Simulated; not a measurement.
# Ta2O5 (P2/m): notebook

The runs below take Ta2O5 through relaxation of cell and atoms, with RPBE, r2SCAN+U.

All numbers are computed with an electronic-structure code; they aren't measurements. Logs are shortened: lines on timing, memory, paths and dates and some standing lists are left out, and cuts for length are marked.

## Step 1: Starting point

The structure is monoclinic, space group P2/m (No. 10). The conventional cell has a = 3.841 Å, b = 3.863 Å, c = 6.778 Å, α = 90.00°, β = 105.57°, γ = 90.00°. Around Ta (site symmetry m) lie 5 O at 1.90 to 2.00 Å. O (site symmetry 2/m) has 2 Ta at 1.90 Å as nearest neighbours. O (site symmetry m) is surrounded by 3 Ta at 1.98 to 2.21 Å. Around O (site symmetry m) lie 2 Ta at 1.93 Å.

The cell comes from a database or a generator and needn't be the stable form of this composition.

## Step 2: Relaxation of cell and atoms, RPBE

The input, input.yaml:

```yaml
crystal:
  lattice:
    - [3.8414080139, 0.0, 0.0]
    - [0.0, 3.86271575, 0.0]
    - [-1.8189421445, 0.0, 6.5289594201]
  atoms:
    - { symbol: Ta, position: [0.35046927, 0.0, 0.20868547] }
    - { symbol: Ta, position: [0.64953073, 0.0, 0.79131453] }
    - { symbol: O, position: [0.5, 0.0, 0.5] }
    - { symbol: O, position: [0.81023943, 0.0, 0.12937875] }
    - { symbol: O, position: [0.18976057, 0.0, 0.87062125] }
    - { symbol: O, position: [0.3378757, 0.5, 0.20167071] }
    - { symbol: O, position: [0.6621243, 0.5, 0.79832929] }
hamiltonian:
  xc: rpbe
  pseudopotentials: { kind: paw }
kpoints:
  mp_grid: { grid: [7, 7, 4] }
scf:
  occupations: { method: fermi_dirac, width: 0.05 }
output:
  forces: true
  stress: true
  eigenvalues: true
  write_density: true
  write_potential: true
  elf: true
  volumetric_format: npy
relax:
  f_tol: 0.01
  max_steps: 40
  cell: { stress_tol: 0.05 }
```

Potentials or basis: built-in PAW.

Started as:

```sh
$ dft run input.yaml --threads 4 --pin off --max-ram 11264MiB --backend cpu --events-out ev --progress --plain --runs-dir out
```

What it wrote:

```text
Warning: RAYON_NUM_THREADS=4 ignored (pool sized by the plan → 4); use --threads N
Engine: dft, aarch64-unknown-linux-gnu
Pseudopotentials: kind: paw
Pseudopotential: Ta, paw, valence charge 13, recommended cutoff 420 eV (normal), Ta.paw
Pseudopotential: O, paw, valence charge 6, recommended cutoff 420 eV (normal), O.paw
Functional definition: RPBE
  parameter kappa = 0.804
  parameter beta = 0.06672455060314922
  exchange = rpbe_x(kappa = kappa, mu = beta*pi^2/3)
  correlation = pbe_c(beta = beta)
Crystal: 7 atoms, lattice volume = 96.878 Å³
Basis set: ecut = 420 eV, 1913 PW (Γ), exchange–correlation on 54×54×96 points (8 copies of the dense FFT grid, shifted against one another)
Bands: 35, of which v1, the nominal top of the filled ones, is band 28 counted from 1 (27 counted from 0)
Symmetry: 4 space group operations
Space group: P2/m (ITA 10), of the structure as read, at distance tolerance 4.6e-5 Å
k-points: 60 of 196
Non-local potential: Ta, projectors of the file, l = 0: 3, l = 1: 2, l = 2: 2, l = 3: 1
Non-local potential: O, projectors of the file, l = 0: 2, l = 1: 2, l = 2: 1
PAW form: soft (Blöchl's): semilocal exchange-correlation on the pseudo side does not see the compensation charge
PAW frozen core: Ta, regenerated for the run's functional, and the local potential with it (the file was generated under x = pbe(κ = 0.804, μ = 0.2195149727645171), c = pbe(β = 0.06672455060314922))
PAW frozen core: O, regenerated for the run's functional, and the local potential with it (the file was generated under x = pbe(κ = 0.804, μ = 0.2195149727645171), c = pbe(β = 0.06672455060314922))
PAW one-centre angular grid: Ta, 590 points (default); XC on 64 Gauss nodes
PAW one-centre angular grid: O, 110 points (default); XC on 64 Gauss nodes
Initial density: superposition of atomic densities (neutral atoms: chi_scale 0, normalization atom), corrected by the library's trained network
Initial wavefunctions: pseudopotential atomic-orbital guess
Functional: x = rpbe, c = pbe(β = 0.06672455060314922)
SCF iter   1: F=—  HF=-22743.094117 eV  |F-HF|=—  |Δ(HF+E_count)|=         —  Δρ=4.70e-3  dr2=1.74e-2  ethr=1.77e-3  ⟨swp⟩=5.9  Hψ=8809  notcnv=0  defer=1
preconditioner: auto → Resta (q_TF=auto, 2.490 Å⁻¹)  ε∞=5.3  [insulator: Δε(μ)=2.416 eV  Ē_g=11.521 eV  σ=0.050 eV  W_gap=1.00  n_scr=26 (ndim 8)  ℏωp=23.9 eV  f_vac=0.158  D(μ)=0.00/eV (n_scr^D=0)  ε∞_Penn≈5.3]
SCF iter   2: F=—  HF=-22743.093243 eV  |F-HF|=—  |Δ(HF+E_count)|=   8.74e-4  Δρ=2.24e-3  dr2=2.62e-3  ethr=3.11e-5  ⟨swp⟩=2.0  Hψ=3854  notcnv=0  defer=46
SCF iter   3: F=—  HF=-22743.093872 eV  |F-HF|=—  |Δ(HF+E_count)|=   6.29e-4  Δρ=1.14e-3  dr2=9.81e-4  ethr=4.68e-6  ⟨swp⟩=2.3  Hψ=2692  notcnv=0  defer=46
SCF iter   4: F=—  HF=-22743.094200 eV  |F-HF|=—  |Δ(HF+E_count)|=   3.28e-4  Δρ=2.11e-4  dr2=5.29e-5  ethr=1.75e-6  ⟨swp⟩=2.3  Hψ=3181  notcnv=0  defer=46
SCF iter   5: F=—  HF=-22743.093127 eV  |F-HF|=—  |Δ(HF+E_count)|=   1.07e-3  Δρ=2.08e-4  dr2=3.69e-5  ethr=9.45e-8  ⟨swp⟩=2.0  Hψ=3220  notcnv=0  defer=46
SCF iter   6: F=—  HF=-22743.093121 eV  |F-HF|=—  |Δ(HF+E_count)|=   6.04e-6  Δρ=3.31e-5  dr2=1.14e-6  ethr=6.59e-8  ⟨swp⟩=2.0  Hψ=3154  notcnv=0  defer=46
SCF iter   7: F=—  HF=-22743.093121 eV  |F-HF|=—  |Δ(HF+E_count)|=   3.31e-8  Δρ=1.79e-5  dr2=3.05e-7  ethr=2.04e-9  ⟨swp⟩=2.0  Hψ=3144  notcnv=0  defer=46
SCF iter   8: F=-22743.093121 eV  HF=-22743.093121 eV  |F-HF|=5.57e-8  |Δ(HF+E_count)|=   4.78e-8  Δρ=1.03e-5  dr2=8.47e-8  ethr=1.79e-10  ⟨swp⟩=14.0  Hψ=14798  notcnv=0
SCF 1 converged in 8 iterations: F = -22743.093121 eV  dr2 = 8.47e-8
relax step   1: F+E_penalty+E_count = -22743.09312058 eV  Δ(F+E_penalty+E_count) = +0.000e0 eV  max|allowed force component| = 1.201e-1 eV/Å  Δτ_max = 0.0000 Å  P = +7.758 GPa  Ω = 96.878 Å³  (8 SCF iters, dr2 threshold 1.00e-7 eV, accepted)
Crystal: 7 atoms, lattice volume = 100.653 Å³
Basis set: ecut = 420 eV, 1993 PW (Γ), exchange–correlation on 54×54×96 points (8 copies of the dense FFT grid, shifted against one another)
Initial density: handed on by an earlier stage of this run
Initial wavefunctions: those handed on with the density
iter 1 solved again at ethr=7.05e-5 eV; its pass at ethr=3.10e-3 eV (dr2=3.95e-2 eV) is discarded
SCF iter   1: F=—  HF=-22743.173922 eV  |F-HF|=—  |Δ(HF+E_count)|=         —  Δρ=6.60e-3  dr2=4.04e-2  ethr=7.05e-5  ⟨swp⟩=1.1  Hψ=11538  notcnv=0
preconditioner: auto → Resta (q_TF=auto, 2.474 Å⁻¹)  ε∞=5.4  [insulator: Δε(μ)=2.279 eV  Ē_g=11.173 eV  σ=0.050 eV  W_gap=1.00  n_scr=26 (ndim 8)  ℏωp=23.4 eV  f_vac=0.178  D(μ)=0.00/eV (n_scr^D=0)  ε∞_Penn≈5.4]
[... 93 lines left out ...]
SCF iter   1: F=—  HF=-22743.178353 eV  |F-HF|=—  |Δ(HF+E_count)|=         —  Δρ=8.12e-5  dr2=5.49e-7  ethr=2.89e-8  ⟨swp⟩=4.0  Hψ=15602  notcnv=0
preconditioner: auto → Resta (q_TF=auto, 2.476 Å⁻¹)  ε∞=5.4  [insulator: Δε(μ)=2.286 eV  Ē_g=11.203 eV  σ=0.050 eV  W_gap=1.00  n_scr=26 (ndim 8)  ℏωp=23.4 eV  f_vac=0.169  D(μ)=0.00/eV (n_scr^D=0)  ε∞_Penn≈5.4]
SCF iter   2: F=—  HF=-22743.177561 eV  |F-HF|=—  |Δ(HF+E_count)|=   7.93e-4  Δρ=4.16e-5  dr2=2.64e-7  ethr=9.81e-10  ⟨swp⟩=3.0  Hψ=4754  notcnv=0
SCF iter   3: F=—  HF=-22743.177620 eV  |F-HF|=—  |Δ(HF+E_count)|=   5.90e-5  Δρ=2.53e-5  dr2=4.78e-8  ethr=4.71e-10  ⟨swp⟩=2.6  Hψ=3203  notcnv=0
SCF iter   4: F=—  HF=-22743.177660 eV  |F-HF|=—  |Δ(HF+E_count)|=   4.09e-5  Δρ=3.04e-6  dr2=7.37e-9  ethr=8.54e-11  ⟨swp⟩=3.0  Hψ=3638  notcnv=0
SCF iter   5: F=—  HF=-22743.177661 eV  |F-HF|=—  |Δ(HF+E_count)|=   1.38e-7  Δρ=1.96e-6  dr2=2.71e-9  ethr=1.32e-11  ⟨swp⟩=2.0  Hψ=3278  notcnv=0
SCF iter   6: F=—  HF=-22743.177661 eV  |F-HF|=—  |Δ(HF+E_count)|=   3.78e-8  Δρ=1.20e-6  dr2=7.82e-10  ethr=4.84e-12  ⟨swp⟩=2.0  Hψ=3202  notcnv=0
SCF iter   7: F=-22743.177661 eV  HF=-22743.177661 eV  |F-HF|=3.64e-11  |Δ(HF+E_count)|=   4.10e-8  Δρ=1.26e-7  dr2=1.54e-11  ethr=1.00e-12  ⟨swp⟩=5.3  Hψ=11518  notcnv=0
SCF 10 converged in 7 iterations: F = -22743.177661 eV  dr2 = 1.54e-11
relax step  10: F+E_penalty+E_count = -22743.17766061 eV  Δ(F+E_penalty+E_count) = -4.772e-4 eV  max|allowed force component| = 6.602e-3 eV/Å  Δτ_max = 0.0000 Å  P = +0.001 GPa  Ω = 100.357 Å³  stress off target by 2.54e-2 GPa  SCF on the basis re-selected at this cell (its energy is not comparable with the rows above)  (7 SCF iters)
basis re-selected at this cell: Δ(F+E_penalty+E_count) = -4.772e-4 eV, ΔP = +0.004 GPa vs the last step (what re-selecting the basis moved, of the pressure what is left beyond the Pulay correction that the steps carried, after the strain that the cell walked since its last selection, with what the two solves' SCF thresholds leave and, on support functions, any second-order correction that the steps lacked; it is no measure of the basis error at this ecutwfc). This SCF's stress stands 2.54e-2 GPa from its target on what of the cell is left free (relax.cell.stress_tol is 5.00e-2 GPa) and its largest allowed force component is 6.60e-3 eV/Å (relax.f_tol is 1.00e-2 eV/Å): within both
SCF converged after 7 iterations
Free energy (F): -22743.177661 eV
Harris-Foulkes:  -22743.177661 eV  (|F-HF|=3.64e-11)
Internal energy: -22743.177661 eV  (E = F + TS)
E sigma→0 (E₀):  -22743.177661 eV
Fermi energy:    7.915592 eV
--- Per-component energies (eV) ---
  E_band       = -564.103633
  E_kinetic    = 1598.623987
  E_local      = -4453.740970  (includes V_loc(G=0)·N_el)
  E_nonlocal   = 261.291206
  E_hartree    = 1651.919090
  E_xc         = -804.862023
  E_vxc        = -874.246914  (∫ρ·V_xc dr)
  E_paw        = -17614.924766  (= ΣΔE_a)
  E_vpaw       = -399.881343  (= ΣTr[D̂ρ^β])
  E_aug_tail   = 0.012253  (compensation charges beyond the density's cutoff)
  E_ewald      = -3381.336277
  E_core_change = -0.160160  (= ΣΔE_core)
  E_smearing   = -0.000000  (= −TS)
  E_closure    = 0.000000  (closes the sum)
  Σ components = -22743.177661   (vs F -22743.177661, Δ=0.00e0)
--- Forces (eV/Å), atoms counted from 1 ---
  atom   1  Ta    -0.00029427     0.00000000     0.00660246
  atom   2  Ta     0.00029427     0.00000000    -0.00660246
  atom   3  O      0.00000000     0.00000000     0.00000000
  atom   4  O     -0.00036306     0.00000000    -0.00657066
  atom   5  O      0.00036306     0.00000000     0.00657066
  atom   6  O      0.00022132     0.00000000    -0.00175458
  atom   7  O     -0.00022132     0.00000000     0.00175458
  max |Σ_I F_I| component: 1.08e-18 eV/Å
--- Stress (GPa, compression-positive) ---
        0.002265       0.000000      -0.016881
        0.000000       0.016597       0.000000
       -0.016881       0.000000      -0.015155
  P = ⅓ Tr σ = 0.0012 GPa (0.012 kbar)
--- Band table (eV; the first three rows and the last of 60) ---
  k-point 0: bands = ["-61.2176", "-61.2113", "-27.9223", "-27.7592", "-27.7188", "-27.7123", "-27.5754", "-27.5590", "-11.5664", "-10.8239", "-10.2842", "-10.1997", "-10.1750", "1.8357", "1.9854", "2.0310", "3.6987", "3.7442", "4.2702", "4.4344", "4.6887", "5.0662", "5.4167", "5.8076", "5.8737", "6.0170", "6.1558", "6.2084", "9.0562", "9.4050", "9.5444", "11.0085", "11.0553", "12.2144", "12.4658"]
  k-point 1: bands = ["-61.2174", "-61.2114", "-27.8964", "-27.7607", "-27.7459", "-27.7108", "-27.5741", "-27.5603", "-11.4929", "-10.8268", "-10.4073", "-10.2147", "-10.1115", "1.2478", "1.9412", "2.7667", "3.7962", "3.9171", "4.2207", "4.2672", "4.5979", "5.1143", "5.5189", "5.8648", "5.8762", "5.9245", "6.0598", "6.1546", "9.0383", "9.4253", "9.5401", "10.9424", "11.1419", "12.4177", "12.6852"]
  k-point 2: bands = ["-61.2172", "-61.2116", "-27.8531", "-27.7904", "-27.7620", "-27.7095", "-27.5725", "-27.5619", "-11.4056", "-10.8312", "-10.5199", "-10.2127", "-10.0881", "1.0119", "1.8636", "3.2694", "3.8639", "4.0409", "4.1569", "4.2584", "4.3735", "5.1698", "5.6825", "5.7682", "5.8881", "5.9465", "5.9812", "6.0410", "9.0222", "9.4438", "9.5372", "10.8727", "11.2264", "12.3743", "12.4876"]
  k-point 59: bands = ["-61.2140", "-61.2124", "-27.9098", "-27.8654", "-27.7726", "-27.7260", "-27.6664", "-27.6600", "-10.6861", "-10.2102", "-10.0533", "-8.9572", "-8.9218", "0.8939", "1.4284", "1.4633", "1.6832", "1.9593", "2.1062", "2.3848", "2.6746", "3.1516", "4.2687", "4.4579", "4.5881", "6.0903", "6.6379", "6.7362", "9.9974", "11.5458", "12.1023", "12.5225", "12.9311", "13.1534", "13.7871"]
--- Relaxed structure (8 steps of the walk, 8 accepted, 2 SCFs on fresh bases) ---
  F+E_penalty+E_count = -22743.17766061 eV   max|allowed force component| = 6.602e-3 eV/Å   (the final SCF, on the basis selected at the relaxed cell)
  cell:  # Å, volume = 100.3567 Å³
    - [3.8867224543813936, -6.222018119931031e-18, -0.028021478486413866]
    - [-6.256530756867587e-18, 3.9037809616569565, 1.1243481646772997e-17]
    - [-1.888025001753068, 2.1950489855342566e-17, 6.627815638033121]
  atoms:
    - { symbol: Ta, position: [0.35462800302649067, 3.3622337509481867e-19, 0.20958132239486363] }
    - { symbol: Ta, position: [0.645371996973509, -3.3622337509481867e-19, 0.7904186776051361] }
    - { symbol: O, position: [0.5, -3.851859888774472e-34, 0.49999999999999994] }
    - { symbol: O, position: [0.8149787544270252, 4.260848701430027e-19, 0.13051403439605108] }
    - { symbol: O, position: [0.18502124557297475, -4.2608487014300407e-19, 0.8694859656039486] }
    - { symbol: O, position: [0.35162444826486317, 0.49999999999999983, 0.2048198438538782] }
    - { symbol: O, position: [0.6483755517351368, 0.49999999999999983, 0.7951801561461217] }
```

Run time: 38 s. Hardware: 4 threads of Arm Neoverse V1, shared host; peak memory 0.52 GiB.

What came out:

```
Free energy                            : -22743.1777 eV
Relaxed volume                         : 14.34 Å³/atom
Relaxed cell                           : a = 3.887 Å, b = 3.904 Å, c = 6.891 Å, α = 90.00°, β = 106.31°, γ = 90.00°
Space group after relaxing (to 0.05 Å) : Cmmm (No. 65)
Energy gained by relaxing              : 12.1 meV/atom
Ionic steps                            : 10
Pressure after relaxing                : 0.0 GPa
Largest force after relaxing           : 0.007 eV/Å
Band gap on the k mesh                 : 2.29 eV, indirect (least direct gap 2.85 eV)
```

Forces on the atoms (eV/Å):
```
Ta   0.000  0.000  0.007
Ta   0.000  0.000 -0.007
O    0.000  0.000  0.000
O    0.000  0.000 -0.007
O    0.000  0.000  0.007
O    0.000  0.000 -0.002
O    0.000  0.000  0.002
```

Step by step:
```tsv
step	energy change (eV)	largest force (eV/Å)	volume (Å³)
1	0.0000	0.1203	96.88
2	-0.0668	0.0318	100.65
3	-0.0697	0.0169	100.26
4	-0.0698	0.1013	100.23
5	-0.0701	0.0325	100.18
6	-0.0702	0.0015	100.23
7	-0.0843	0.0018	100.23
8	-0.0839	0.0059	100.36
9	-0.0841	0.0067	100.36
10	-0.0845	0.0066	100.36
```

Final structure:
```
CELL_PARAMETERS angstrom
3.88672 0.00000 -0.02802
0.00000 3.90378 0.00000
-1.88803 0.00000 6.62782
ATOMIC_POSITIONS crystal
Ta 0.35463 0.00000 0.20958
Ta 0.64537 0.00000 0.79042
O 0.50000 0.00000 0.50000
O 0.81498 0.00000 0.13051
O 0.18502 0.00000 0.86949
O 0.35162 0.50000 0.20482
O 0.64838 0.50000 0.79518
```

Caveat: odd divisions of the mesh miss points on the zone boundary, where band edges often lie, so the gap on the mesh can be too wide; the plane-wave basis is chosen anew once the cell has moved, so the energies of steps on either side of that aren't comparable; the pressure holds a Pulay correction of +0.5 GPa for the finite cutoff; spin-orbit coupling is left out, which moves the levels of the heavy elements; the PAW data sets come from PBE, with cores solved anew for the run's functional, which leaves a small shift of forces and pressure.

## Step 3: Relaxation of cell and atoms, r2SCAN+U

input.yaml, as its differences from that of step 2:

```diff
@@ -14,4 +14,5 @@
 hamiltonian:
-  xc: rpbe
+  xc: r2scan
   pseudopotentials: { kind: paw }
+  hubbard: { sites: [{ species: Ta, l: d, u_eff: 8.0 }] }
 kpoints:
@@ -24,6 +25,2 @@
   eigenvalues: true
-  write_density: true
-  write_potential: true
-  elf: true
-  volumetric_format: npy
 relax:
```

Potentials or basis: built-in PAW.

Started as:

```sh
$ dft run input.yaml --threads 4 --pin off --max-ram 11264MiB --backend cpu --events-out ev --progress --plain --runs-dir out
```

It took 57 s on 4 threads of Arm Neoverse V1, shared host; peak memory 0.9 GiB.

Results (log left out):

| Item | Value |
| --- | --- |
| Free energy | -22724.8775 eV |
| Relaxed volume | 14.08 Å³/atom |
| Relaxed cell | a = 3.892 Å, b = 3.872 Å, c = 6.822 Å, α = 90.00°, β = 106.57°, γ = 90.00° |
| Space group after relaxing (to 0.05 Å) | Cmmm (No. 65) |
| Energy gained by relaxing | 4.5 meV/atom |
| Ionic steps | 6 |
| Pressure after relaxing | 0.0 GPa |
| Largest force after relaxing | 0.006 eV/Å |
| Band gap on the k mesh | 3.97 eV, indirect (least direct gap 4.58 eV) |

Forces on the atoms (eV/Å):
```
Ta  -0.005  0.000 -0.004
Ta   0.005  0.000  0.004
O    0.000  0.000  0.000
O   -0.004  0.000  0.003
O    0.004  0.000 -0.003
O   -0.001  0.000  0.000
O    0.001  0.000  0.000
```

Step by step:
```csv
step,energy change (eV),largest force (eV/Å),volume (Å³)
1,0.0000,0.2504,96.88
2,-0.0258,0.1603,98.65
3,-0.0289,0.0763,98.61
4,-0.0306,0.0303,98.53
5,-0.0308,0.0060,98.54
6,-0.0315,0.0060,98.54
```

Final structure:
```cif
data_structure
_symmetry_space_group_name_H-M 'P 1'
_symmetry_Int_Tables_number 1
_cell_length_a 3.8920
_cell_length_b 3.8720
_cell_length_c 6.8224
_cell_angle_alpha 90.000
_cell_angle_beta 106.568
_cell_angle_gamma 90.000
_cell_volume 98.54
loop_
_atom_site_label
_atom_site_type_symbol
_atom_site_fract_x
_atom_site_fract_y
_atom_site_fract_z
_atom_site_occupancy
Ta1 Ta 0.35380 0.00000 0.20730 1
Ta2 Ta 0.64620 0.00000 0.79270 1
O1 O 0.50000 0.00000 0.50000 1
O2 O 0.81377 0.00000 0.12732 1
O3 O 0.18623 0.00000 0.87268 1
O4 O 0.35060 0.50000 0.20082 1
O5 O 0.64940 0.50000 0.79918 1
```

Levels at points of the mesh, in eV from the valence-band top:
| k point | band 25 | band 26 | band 27 | band 28 | band 29 | band 30 | band 31 | band 32 |
| --- | --- | --- | --- | --- | --- | --- | --- | --- |
| (0.00, 0.00, 0.00) | -1.03 | -0.77 | -0.74 | -0.58 | 4.00 | 4.38 | 4.47 | 5.44 |
| (0.00, 0.00, -0.50) | -1.06 | -0.91 | -0.86 | -0.71 | 3.97 | 4.29 | 4.41 | 5.83 |

Eigenvalues of the final occupation matrices:
| site | spin | trace | eigenvalues |
| --- | --- | --- | --- |
| site 1 | 1 | 1.21 | 0.17 0.20 0.21 0.29 0.34 |
| site 2 | 1 | 1.21 | 0.17 0.20 0.21 0.29 0.34 |

Caveat: odd divisions of the mesh miss points on the zone boundary, where band edges often lie, so the gap on the mesh can be too wide; the plane-wave basis is chosen anew once the cell has moved, so the energies of steps on either side of that aren't comparable; spin-orbit coupling is left out, which moves the levels of the heavy elements; the PAW data sets come from PBE, with cores solved anew for the run's functional, which leaves a small shift of forces and pressure.
